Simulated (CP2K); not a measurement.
Crystal: MnO2.

```
Mn O
1.0
     2.85658    0.00000    0.00000
    -1.42829    2.47387    0.00000
     0.00000    0.00000    4.60137
Mn O
1 2
Direct
  0.00000 0.00000 0.50000
  0.33333 0.66667 0.70629
  0.66667 0.33333 0.29371
```

Measurements of this composition are mostly on another form, of space group No. 136.

| Property | Result |
| --- | --- |
| Program | CP2K 2026.2 |
| Task | single point |
| Functional | PBE |
| Potentials or basis | POTENTIAL_UZH Mn GTH-PBE-q15, O GTH-PBE-q6; TZVP-MOLOPT-PBE-GTH basis |
| Density cutoff | 8163 eV |
| k mesh | 11 × 11 × 6 |
| Occupations | fermi-dirac, width 0.05 eV |
| Spin | collinear spin, ferromagnetic start |
| Starting moments | [4.0, 0.0, 0.0] μB |

On this cell: pressure 7.4 GPa; largest force 0.471 eV/Å; net moment 3.00 μB per cell; site moments Mn +3.00; O -0.00 μB.

The same run follows on a disturbed copy (atoms moved at random, drawn with an rms of 0.05 Å):

```xyz
3
Lattice="2.8566 0.0000 0.0000 -1.4283 2.4739 0.0000 0.0000 0.0000 4.6014" Properties=species:S:1:pos:R:3 pbc="T T T"
Mn   -0.0609   -0.0342    2.3241
O     0.0351    1.6519    3.2414
O     1.4821    0.8282    1.4159
```

Question: What changes?

Answer: The energy moves by +54.8 meV/atom; pressure 14.9 GPa; largest force 1.898 eV/Å; net moment 3.00 μB per cell; site moments Mn +2.97; O +0.01, +0.02 μB.

Forces in eV/Å, atoms in the order of the input:
```
Mn   1.798  0.586  0.157
O   -0.816 -0.416  1.340
O   -0.966 -0.174 -1.493
```

Stress tensor (GPa, compression positive):
```
16.01 -0.10  0.66
-0.10 14.75 -1.12
 0.66 -1.12 13.84
```

Caveats: the basis of atomic orbitals isn't converged, which shifts pressures, moduli and gaps; a cell with one magnetic atom can't hold antiferromagnetic order, which such compounds often take.

Timing: of two timed runs behind this (PBE single point; inputs of 3 atoms), the shorter took 4.1 min of wall time and the longer 6.9 min, on one thread of Arm Neoverse V2. Launch command: `OMP_NUM_THREADS=1 cp2k.psmp -i mno2_scf.inp -o mno2_scf.out`. The hosts were shared with other jobs, which can slow a run.
